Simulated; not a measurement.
# HgI (Moschelite): from bands to localised orbitals

Aim: build maximally localised Wannier functions for HgI (Moschelite) from several sets of trial orbitals, and check spreads and centres, and how well the models interpolate the bands. Plan: PBE, anion s p, 6×6×6; PBE, anion s p, 4×4×4; PBE, anion p, 6×6×6; PBE, metal d and anion p, 6×6×6; PBE, metal d, 6×6×6; r2SCAN, anion s p, 6×6×6; r2SCAN, metal d, 6×6×6; r2SCAN, metal d and anion p, 6×6×6 (level, trial orbitals, Wannier mesh).

Method: plane waves, PAW.

3 further runs of the same task are left out: 3 that didn't finish. Runs told in other sessions of the task aren't counted.

## 1. The starting structure

It takes space group I4/mmm (No. 139, tetragonal). Conventional cell: a = 4.890 Å, b = 4.890 Å, c = 11.753 Å, α = 90.00°, β = 90.00°, γ = 90.00°. Hg (site symmetry 4mm) has 1 Hg at 2.61 Å and 1 I at 2.77 Å in its first shell of neighbours. I (site symmetry 4mm) has 1 Hg at 2.77 Å in its first shell of neighbours.

As a file:

```xyz
4
Lattice="-2.4450 2.4450 5.8764 2.4450 -2.4450 5.8764 2.4450 2.4450 -5.8764" Properties=species:S:1:pos:R:3 pbc="T T T"
Hg    0.0000    0.0000    1.3063
Hg    0.0000    0.0000   10.4464
I     0.0000    0.0000    4.0746
I     0.0000    0.0000    7.6781
```

The cell was relaxed beforehand with r2SCAN+rVV10; those runs aren't shown. No run includes spin-orbit coupling, which matters for Hg, I.

## 2. PBE, anion s p, 6×6×6

Input file input.yaml:

```yaml
crystal:
  lattice:
    - [-2.4450441846, 2.4450441846, 5.8763562921]
    - [2.4450441846, -2.4450441846, 5.8763562921]
    - [2.4450441846, 2.4450441846, -5.8763562921]
  atoms:
    - { symbol: Hg, position: [0.1111498554, 0.1111498554, 0.0] }
    - { symbol: Hg, position: [0.8888501446, 0.8888501446, 0.0] }
    - { symbol: I, position: [0.346694707, 0.346694707, 0.0] }
    - { symbol: I, position: [0.653305293, 0.653305293, 0.0] }
kpoints:
  mp_grid: { grid: [6, 6, 6] }
  band_path:
    path:
      - [[0.0, 0.0, 0.0], [-6.488915715953e-18, 6.488915715953e-18, 0.5], [0.25, 0.25, 0.25], [1.252071356893e-18, 0.5, -1.252071356893e-18], [0.0, 0.0, 0.0], [0.5, 0.5, -0.5], [0.2932809906245, 0.7067190093755, -0.2932809906245]]
      - [[-0.2932809906245, 0.2932809906245, 0.2932809906245], [0.0, 0.0, 0.0]]
      - [[-6.488915715953e-18, 6.488915715953e-18, 0.5], [-0.08656198124907, 0.08656198124907, 0.5]]
      - [[0.5, 0.5, -0.08656198124907], [0.5, 0.5, -0.5]]
    npoints: 10
hamiltonian:
  xc: pbe
scf:
  occupations: { method: fixed }
  n_extra_bands: 6
output:
  forces: false
  stress: false
  eigenvalues: true
  wannier:
    kmesh: [6, 6, 6]
    projections: [{ species: I, l: s, shell: 5 }, { species: I, l: p, shell: 5 }]
    minimise: true
    write_hr: true
    conv_tol: 1.0e-08
    max_iter: 3000
```

On the command line:

```console
$ dft run input.yaml --threads 4 --pin off --max-ram 3686MiB --backend cpu --events-out ev --progress --plain --runs-dir out
```

The log of the run:

```text
Warning: RAYON_NUM_THREADS=4 ignored (pool sized by the plan → 4); use --threads N
scf.n_extra_bands = 6 over 37 filled bands (N_el = 74.0): the run solves 43 bands
Engine: dft, aarch64-unknown-linux-gnu
Pseudopotentials: kind: paw
Pseudopotential: Hg, paw, valence charge 20, recommended cutoff 420 eV (normal), Hg.paw
Pseudopotential: I, paw, valence charge 17, recommended cutoff 420 eV (normal), I.paw
Functional definition: PBE
  parameter kappa = 0.804
  parameter beta = 0.06672455060314922
  exchange = pbe_x(kappa = kappa, mu = beta*pi^2/3)
  correlation = pbe_c(beta = beta)
Crystal: 4 atoms, lattice volume = 140.521 Å³
Basis set: ecut = 420 eV, 2759 PW (Γ)
Bands: 43, of which v1, the nominal top of the filled ones, is band 37 counted from 1 (36 counted from 0)
Symmetry: 16 space group operations
Space group: I4/mmm (ITA 139), of the structure as read, at distance tolerance 5.2e-5 Å
k-points: 30 of 216
Non-local potential: Hg, projectors of the file, l = 0: 3, l = 1: 2, l = 2: 2, l = 3: 1
Non-local potential: I, projectors of the file, l = 0: 2, l = 1: 2, l = 2: 2, l = 3: 2
PAW form: soft (Blöchl's): semilocal exchange-correlation on the pseudo side does not see the compensation charge
PAW one-centre angular grid: Hg, 590 points (default); XC on 64 Gauss nodes
PAW one-centre angular grid: I, 590 points (default); XC on 64 Gauss nodes
Initial density: superposition of atomic densities (neutral atoms: chi_scale 0, normalization atom), corrected by the library's trained network
Initial wavefunctions: pseudopotential atomic-orbital guess
Functional: x = pbe(κ = 0.804, μ = 0.2195149727645171), c = pbe(β = 0.06672455060314922)
SCF iter   1: F=—  HF=-42653.694333 eV  |F-HF|=—  |Δ(HF+E_count)|=         —  Δρ=7.80e-4  dr2=9.60e-4  ethr=1.77e-3  ⟨swp⟩=5.3  Hψ=4315  notcnv=0  defer=109
preconditioner: auto → Resta (q_TF=auto, 2.452 Å⁻¹)  ε∞=4.8  [insulator: Δε(μ)=1.468 eV  Ē_g=9.915 eV  n_scr=32 (ndim 8)  ℏωp=19.3 eV  f_vac=0.115  ε∞_Penn≈4.8]
SCF iter   2: F=—  HF=-42653.695907 eV  |F-HF|=—  |Δ(HF+E_count)|=   1.57e-3  Δρ=4.57e-4  dr2=1.91e-4  ethr=1.30e-6  ⟨swp⟩=3.3  Hψ=3294  notcnv=0  defer=119
SCF iter   3: F=—  HF=-42653.696034 eV  |F-HF|=—  |Δ(HF+E_count)|=   1.27e-4  Δρ=2.30e-4  dr2=5.37e-5  ethr=2.58e-7  ⟨swp⟩=2.0  Hψ=1488  notcnv=0  defer=118
SCF iter   4: F=—  HF=-42653.695972 eV  |F-HF|=—  |Δ(HF+E_count)|=   6.19e-5  Δρ=2.90e-5  dr2=1.42e-6  ethr=7.26e-8  ⟨swp⟩=2.0  Hψ=1861  notcnv=0  defer=118
SCF iter   5: F=—  HF=-42653.695974 eV  |F-HF|=—  |Δ(HF+E_count)|=   1.19e-6  Δρ=8.61e-6  dr2=1.50e-7  ethr=1.92e-9  ⟨swp⟩=2.0  Hψ=2111  notcnv=0  defer=118
SCF iter   6: F=-42653.695974 eV  HF=-42653.695974 eV  |F-HF|=1.96e-8  |Δ(HF+E_count)|=   1.46e-7  Δρ=2.55e-6  dr2=1.35e-8  ethr=1.35e-10  ⟨swp⟩=12.1  Hψ=4887  notcnv=0
SCF 1 converged in 6 iterations: F = -42653.695974 eV  dr2 = 1.35e-8
NSCF: frozen V_eff on 94 k-points
NSCF: frozen V_eff on 34 k-points
the Wannier pass solved 34 of the 216 points of its mesh, and has the states at the others by symmetry: states obtained by the crystal's operations at points that were solved too leave a residual of 6.23e-13 eV (read by the count's bands and the next), within 8.33e-6 eV
SCF converged after 6 iterations
Free energy (F): -42653.695974 eV
Harris-Foulkes:  -42653.695974 eV  (|F-HF|=1.96e-8)
Internal energy: -42653.695974 eV  (E = F + TS)
E sigma→0 (E₀):  -42653.695974 eV
Fermi energy:    7.148569 eV
--- Per-component energies (eV) ---
  E_band       = -1737.048432
  E_kinetic    = 1585.273687
  E_local      = -10433.196701  (includes V_loc(G=0)·N_el)
  E_nonlocal   = -36.419253
  E_hartree    = 4821.993641
  E_xc         = -696.205645
  E_vxc        = -780.592279  (∫ρ·V_xc dr)
  E_paw        = -29521.375629  (= ΣΔE_a)
  E_vpaw       = -1716.104697  (= ΣTr[D̂ρ^β])
  E_aug_tail   = 0.001854  (compensation charges beyond the density's cutoff)
  E_ewald      = -8373.767927
  E_smearing   = -0.000000  (= −TS)
  E_closure    = -0.000000  (closes the sum)
  Σ components = -42653.695974   (vs F -42653.695974, Δ=0.00e0)
--- Band table (eV; the first three rows and the last of 30) ---
  k-point 0: bands = ["-106.5363", "-106.5303", "-55.1454", "-55.0174", "-54.9501", "-54.9501", "-54.9389", "-54.9389", "-36.9442", "-36.9413", "-36.9004", "-36.9004", "-36.9002", "-36.9002", "-36.7825", "-36.7819", "-36.7819", "-36.7817", "-5.0302", "-4.1843", "0.0665", "1.0498", "1.0498", "1.6110", "1.6127", "1.7708", "1.8157", "1.8933", "1.8933", "2.2758", "4.0681", "4.2865", "4.3569", "5.6739", "5.6739", "6.2343", "6.2343", "10.1763", "12.2127", "12.2127", "13.0567", "13.8099", "14.0474"]
  k-point 1: bands = ["-106.5363", "-106.5303", "-55.1454", "-55.0174", "-54.9501", "-54.9501", "-54.9389", "-54.9389", "-36.9442", "-36.9413", "-36.9005", "-36.9004", "-36.9002", "-36.9001", "-36.7825", "-36.7820", "-36.7818", "-36.7817", "-4.9343", "-4.2207", "0.0746", "1.0138", "1.0458", "1.5695", "1.6306", "1.7501", "1.7719", "1.8900", "1.9615", "2.2138", "3.5515", "4.0813", "4.4803", "5.4683", "6.0957", "6.5369", "6.8281", "10.2218", "10.9565", "11.7946", "13.5642", "13.7293", "13.7328"]
  k-point 2: bands = ["-106.5363", "-106.5303", "-55.1454", "-55.0174", "-54.9502", "-54.9501", "-54.9389", "-54.9389", "-36.9443", "-36.9412", "-36.9008", "-36.9004", "-36.9002", "-36.8998", "-36.7823", "-36.7821", "-36.7817", "-36.7817", "-4.7477", "-4.3105", "0.0831", "0.9532", "1.0387", "1.5985", "1.6744", "1.7552", "1.7865", "1.8770", "2.0327", "2.1466", "3.2722", "4.2229", "4.8581", "5.0902", "5.7843", "5.7888", "6.9274", "10.1600", "11.6638", "12.1073", "12.8737", "13.0294", "14.3197"]
  k-point 29: bands = ["-106.5363", "-106.5303", "-55.1454", "-55.0174", "-54.9501", "-54.9501", "-54.9389", "-54.9389", "-36.9444", "-36.9411", "-36.9009", "-36.9009", "-36.8997", "-36.8997", "-36.7825", "-36.7820", "-36.7819", "-36.7816", "-4.7324", "-4.5063", "0.0632", "0.9781", "0.9781", "1.5815", "1.6409", "1.7846", "1.8029", "1.8216", "2.0527", "2.0527", "3.1088", "5.0335", "5.1496", "5.1496", "6.3836", "6.6594", "6.6594", "9.4400", "11.5663", "12.5622", "13.7302", "13.7302", "14.5638"]
Wannier search: line search 1 of at most 3000: gauge-dependent spread (as the search counts it) 3.4802475 Å², largest recent change 1.1e0 Å² and fall left 2.5e-2 Å² against conv_tol 1.0e-8 Å², 0 stops escaped
```

It took 8.3 s on 4 threads of Arm Neoverse V2, shared host; peak memory 0.75 GiB.

wannier.win names the bands that the functions span: 19-20, combinations of 31-37 (counted from 1; 37 are filled). Combinations are drawn from entangled bands, so such a model needn't follow any one band.

The head of wannier.spreads.toml:

```toml
omega_i_ang2 = 23.215931020266396
omega_d_ang2 = 0.02025655942721909
omega_od_ang2 = 1.692692690440474
omega_total_ang2 = 24.92888027013409
least_projectability = 0.5868123979022131
b_vectors_match_mmn = true
n_iter = 33
converged = true
rejected_fitted_steps = 1
```

The functions (centres in Å, on-site energies from the top of the filled bands):

| n | x | y | z | spread (Å²) | on-site (eV) | nearest atoms | distance (Å) |
| --- | --- | --- | --- | --- | --- | --- | --- |
| 1 | -0.460 | -0.309 | 4.121 | 2.729 | -4.465 | I3 | 0.56 |
| 2 | 0.499 | -0.241 | 7.632 | 2.730 | -4.457 | I4 | 0.56 |
| 3 | 0.000 | 0.000 | 2.997 | 4.271 | -3.570 | I3 | 1.08 |
| 4 | 0.499 | -0.241 | 4.120 | 2.730 | -4.457 | I3 | 0.56 |
| 5 | -0.039 | 0.553 | 4.120 | 2.733 | -4.437 | I3 | 0.56 |
| 6 | 0.000 | 0.000 | 8.755 | 4.271 | -3.570 | I4 | 1.08 |
| 7 | -0.460 | -0.309 | 7.632 | 2.729 | -4.465 | I4 | 0.56 |
| 8 | -0.039 | 0.553 | 7.633 | 2.733 | -4.437 | I4 | 0.56 |

The largest hoppings ⟨m, 0|H|n, R⟩, one of each Hermitian pair (signs follow the phases of the functions):

| m | n | R | distance (Å) | t (eV) |
| --- | --- | --- | --- | --- |
| 2 | 7 | 0 0 0 | 0.96 | 2.984 |
| 1 | 4 | 0 0 0 | 0.96 | -2.984 |
| 1 | 5 | 0 0 0 | 0.96 | -2.973 |
| 7 | 8 | 0 0 0 | 0.96 | 2.973 |
| 2 | 8 | 0 0 0 | 0.96 | -2.969 |
| 4 | 5 | 0 0 0 | 0.96 | -2.969 |
| 1 | 3 | 0 0 0 | 1.25 | 1.911 |
| 6 | 7 | 0 0 0 | 1.25 | 1.911 |

Interpolated bands at the corners of the path, eV from the top of the filled bands:

| point | e1 | e2 | e3 | e4 | e5 | e6 | e7 | e8 |
| --- | --- | --- | --- | --- | --- | --- | --- | --- |
| Γ | -12.23 | -11.38 | -3.03 | -2.84 | -1.52 | -1.52 | -0.96 | -0.96 |
| X | -11.85 | -11.56 | -2.97 | -2.47 | -2.33 | -2.28 | -1.58 | -0.95 |
| P | -11.85 | -11.61 | -3.14 | -2.71 | -2.71 | -1.23 | -1.22 | -0.92 |
| N | -11.86 | -11.62 | -3.83 | -2.55 | -0.95 | -0.93 | -0.74 | -0.72 |
| Γ | -12.23 | -11.38 | -3.03 | -2.84 | -1.52 | -1.52 | -0.96 | -0.96 |
| M | -11.93 | -11.70 | -2.48 | -2.16 | -2.05 | -2.05 | -0.54 | -0.54 |
| S | -11.83 | -11.68 | -3.42 | -3.13 | -1.78 | -1.21 | -0.58 | -0.11 |
| S_0 | -11.83 | -11.68 | -3.42 | -3.13 | -1.78 | -1.21 | -0.58 | -0.11 |
| Γ | -12.23 | -11.38 | -3.03 | -2.84 | -1.52 | -1.52 | -0.96 | -0.96 |
| X | -11.85 | -11.56 | -2.97 | -2.47 | -2.33 | -2.28 | -1.58 | -0.95 |
| R | -11.84 | -11.59 | -2.87 | -2.69 | -2.32 | -1.80 | -1.36 | -0.92 |
| G | -11.86 | -11.59 | -2.86 | -2.69 | -2.31 | -1.80 | -1.36 | -0.92 |
| M | -11.93 | -11.70 | -2.48 | -2.16 | -2.05 | -2.05 | -0.54 | -0.54 |

Along the path each interpolated band stays within 0.03, 0.02, 0.74, 1.35, 0.66, 0.66, 0.27, 0.29 eV of the nearest computed level, from the lowest band up.

Misses of an eV or more mean that the model does not follow those bands.

## 3. PBE, anion s p, 4×4×4

Changes to input.yaml since step 2:

```diff
@@ -29,3 +29,3 @@
   wannier:
-    kmesh: [6, 6, 6]
+    kmesh: [4, 4, 4]
     projections: [{ species: I, l: s, shell: 5 }, { species: I, l: p, shell: 5 }]
@@ -35 +35,5 @@
     max_iter: 3000
+  write_density: true
+  write_potential: true
+  elf: true
+  volumetric_format: npy
```

On the command line:

```console
$ dft run input.yaml --threads 4 --pin off --max-ram 3686MiB --backend cpu --events-out ev --progress --plain --runs-dir out
```

The log of the run:

```text
Warning: RAYON_NUM_THREADS=4 ignored (pool sized by the plan → 4); use --threads N
scf.n_extra_bands = 6 over 37 filled bands (N_el = 74.0): the run solves 43 bands
[... 9 set-up lines as earlier in the session ...]
Crystal: 4 atoms, lattice volume = 140.521 Å³
Basis set: ecut = 420 eV, 2759 PW (Γ)
Bands: 43, of which v1, the nominal top of the filled ones, is band 37 counted from 1 (36 counted from 0)
[... 2 set-up lines as earlier in the session ...]
k-points: 30 of 216
[... 8 set-up lines as earlier in the session ...]
SCF iter   1: F=—  HF=-42653.694333 eV  |F-HF|=—  |Δ(HF+E_count)|=         —  Δρ=7.80e-4  dr2=9.60e-4  ethr=1.77e-3  ⟨swp⟩=5.3  Hψ=4315  notcnv=0  defer=109
preconditioner: auto → Resta (q_TF=auto, 2.452 Å⁻¹)  ε∞=4.8  [insulator: Δε(μ)=1.468 eV  Ē_g=9.915 eV  n_scr=32 (ndim 8)  ℏωp=19.3 eV  f_vac=0.115  ε∞_Penn≈4.8]
SCF iter   2: F=—  HF=-42653.695907 eV  |F-HF|=—  |Δ(HF+E_count)|=   1.57e-3  Δρ=4.57e-4  dr2=1.91e-4  ethr=1.30e-6  ⟨swp⟩=3.3  Hψ=3294  notcnv=0  defer=119
SCF iter   3: F=—  HF=-42653.696034 eV  |F-HF|=—  |Δ(HF+E_count)|=   1.27e-4  Δρ=2.30e-4  dr2=5.37e-5  ethr=2.58e-7  ⟨swp⟩=2.0  Hψ=1488  notcnv=0  defer=118
SCF iter   4: F=—  HF=-42653.695972 eV  |F-HF|=—  |Δ(HF+E_count)|=   6.19e-5  Δρ=2.90e-5  dr2=1.42e-6  ethr=7.26e-8  ⟨swp⟩=2.0  Hψ=1861  notcnv=0  defer=118
SCF iter   5: F=—  HF=-42653.695974 eV  |F-HF|=—  |Δ(HF+E_count)|=   1.19e-6  Δρ=8.61e-6  dr2=1.50e-7  ethr=1.92e-9  ⟨swp⟩=2.0  Hψ=2111  notcnv=0  defer=118
SCF iter   6: F=-42653.695974 eV  HF=-42653.695974 eV  |F-HF|=1.96e-8  |Δ(HF+E_count)|=   1.46e-7  Δρ=2.55e-6  dr2=1.35e-8  ethr=1.35e-10  ⟨swp⟩=12.1  Hψ=4887  notcnv=0
SCF 1 converged in 6 iterations: F = -42653.695974 eV  dr2 = 1.35e-8
NSCF: frozen V_eff on 94 k-points
NSCF: frozen V_eff on 17 k-points
the Wannier pass solved 17 of the 64 points of its mesh, and has the states at the others by symmetry: states obtained by the crystal's operations at points that were solved too leave a residual of 9.70e-13 eV (read by the count's bands and the next), within 8.33e-6 eV
SCF converged after 6 iterations
Free energy (F): -42653.695974 eV
Harris-Foulkes:  -42653.695974 eV  (|F-HF|=1.96e-8)
Internal energy: -42653.695974 eV  (E = F + TS)
E sigma→0 (E₀):  -42653.695974 eV
Fermi energy:    7.148569 eV
--- Per-component energies (eV) ---
  E_band       = -1737.048432
  E_kinetic    = 1585.273687
  E_local      = -10433.196701  (includes V_loc(G=0)·N_el)
  E_nonlocal   = -36.419253
  E_hartree    = 4821.993641
  E_xc         = -696.205645
  E_vxc        = -780.592279  (∫ρ·V_xc dr)
  E_paw        = -29521.375629  (= ΣΔE_a)
  E_vpaw       = -1716.104697  (= ΣTr[D̂ρ^β])
  E_aug_tail   = 0.001854  (compensation charges beyond the density's cutoff)
  E_ewald      = -8373.767927
  E_smearing   = -0.000000  (= −TS)
  E_closure    = -0.000000  (closes the sum)
  Σ components = -42653.695974   (vs F -42653.695974, Δ=0.00e0)
--- Band table (eV; the first three rows and the last of 30) ---
  k-point 0: bands = ["-106.5363", "-106.5303", "-55.1454", "-55.0174", "-54.9501", "-54.9501", "-54.9389", "-54.9389", "-36.9442", "-36.9413", "-36.9004", "-36.9004", "-36.9002", "-36.9002", "-36.7825", "-36.7819", "-36.7819", "-36.7817", "-5.0302", "-4.1843", "0.0665", "1.0498", "1.0498", "1.6110", "1.6127", "1.7708", "1.8157", "1.8933", "1.8933", "2.2758", "4.0681", "4.2865", "4.3569", "5.6739", "5.6739", "6.2343", "6.2343", "10.1763", "12.2127", "12.2127", "13.0567", "13.8099", "14.0474"]
  k-point 1: bands = ["-106.5363", "-106.5303", "-55.1454", "-55.0174", "-54.9501", "-54.9501", "-54.9389", "-54.9389", "-36.9442", "-36.9413", "-36.9005", "-36.9004", "-36.9002", "-36.9001", "-36.7825", "-36.7820", "-36.7818", "-36.7817", "-4.9343", "-4.2207", "0.0746", "1.0138", "1.0458", "1.5695", "1.6306", "1.7501", "1.7719", "1.8900", "1.9615", "2.2138", "3.5515", "4.0813", "4.4803", "5.4683", "6.0957", "6.5369", "6.8281", "10.2218", "10.9565", "11.7946", "13.5642", "13.7293", "13.7328"]
  k-point 2: bands = ["-106.5363", "-106.5303", "-55.1454", "-55.0174", "-54.9502", "-54.9501", "-54.9389", "-54.9389", "-36.9443", "-36.9412", "-36.9008", "-36.9004", "-36.9002", "-36.8998", "-36.7823", "-36.7821", "-36.7817", "-36.7817", "-4.7477", "-4.3105", "0.0831", "0.9532", "1.0387", "1.5985", "1.6744", "1.7552", "1.7865", "1.8770", "2.0327", "2.1466", "3.2722", "4.2229", "4.8581", "5.0902", "5.7843", "5.7888", "6.9274", "10.1600", "11.6638", "12.1073", "12.8737", "13.0294", "14.3197"]
  k-point 29: bands = ["-106.5363", "-106.5303", "-55.1454", "-55.0174", "-54.9501", "-54.9501", "-54.9389", "-54.9389", "-36.9444", "-36.9411", "-36.9009", "-36.9009", "-36.8997", "-36.8997", "-36.7825", "-36.7820", "-36.7819", "-36.7816", "-4.7324", "-4.5063", "0.0632", "0.9781", "0.9781", "1.5815", "1.6409", "1.7846", "1.8029", "1.8216", "2.0527", "2.0527", "3.1088", "5.0335", "5.1496", "5.1496", "6.3836", "6.6594", "6.6594", "9.4400", "11.5663", "12.5622", "13.7302", "13.7302", "14.5638"]
Wannier search: line search 1 of at most 3000: gauge-dependent spread (as the search counts it) 3.5763147 Å², largest recent change 8.7e-1 Å² and fall left 4.3e-2 Å² against conv_tol 1.0e-8 Å², 0 stops escaped
WARN: <dir> 14 periodic images of 14 elements of H(R) lie 4.88e-4 to 1.95e-3 Å beyond their element's nearest image, near the 9.77e-4 Å window within which an element is shared among its images; whether they share it moves the interpolated H(k) by 3.5e-2 eV (Frobenius norm, root mean square over the Brillouin zone); at the model's own mesh points H(k) does not change
```

It took 6.1 s on 4 threads of Arm Neoverse V2, shared host; peak memory 0.62 GiB.

wannier.win names the bands that the functions span: 19-20, combinations of 31-37 (counted from 1; 37 are filled). Combinations are drawn from entangled bands, so such a model needn't follow any one band.

The head of wannier.spreads.toml:

```toml
omega_i_ang2 = 20.78773751468833
omega_d_ang2 = 0.021214902804816197
omega_od_ang2 = 1.8408083699714175
omega_total_ang2 = 22.649760787464565
least_projectability = 0.6018719216337527
b_vectors_match_mmn = true
n_iter = 39
converged = true
rejected_fitted_steps = 1
```

The functions (centres in Å, on-site energies from the top of the filled bands):

| n | x | y | z | spread (Å²) | on-site (eV) | nearest atoms | distance (Å) |
| --- | --- | --- | --- | --- | --- | --- | --- |
| 1 | 0.504 | 0.253 | 4.123 | 2.474 | -4.480 | I3 | 0.57 |
| 2 | -0.470 | 0.312 | 7.629 | 2.472 | -4.494 | I4 | 0.57 |
| 3 | 0.000 | 0.000 | 3.004 | 3.900 | -3.548 | I3 | 1.07 |
| 4 | -0.475 | 0.304 | 4.124 | 2.473 | -4.492 | I3 | 0.57 |
| 5 | -0.028 | -0.565 | 4.122 | 2.479 | -4.435 | I3 | 0.57 |
| 6 | 0.000 | 0.000 | 8.749 | 3.900 | -3.548 | I4 | 1.07 |
| 7 | 0.509 | 0.245 | 7.630 | 2.474 | -4.478 | I4 | 0.57 |
| 8 | -0.038 | -0.564 | 7.631 | 2.479 | -4.436 | I4 | 0.57 |

Along the path each interpolated band stays within 0.03, 0.02, 0.48, 1.32, 0.56, 0.53, 0.24, 0.16 eV of the nearest computed level, from the lowest band up.

Misses of an eV or more mean that the model does not follow those bands.

(Continued in part 2 of 4.)
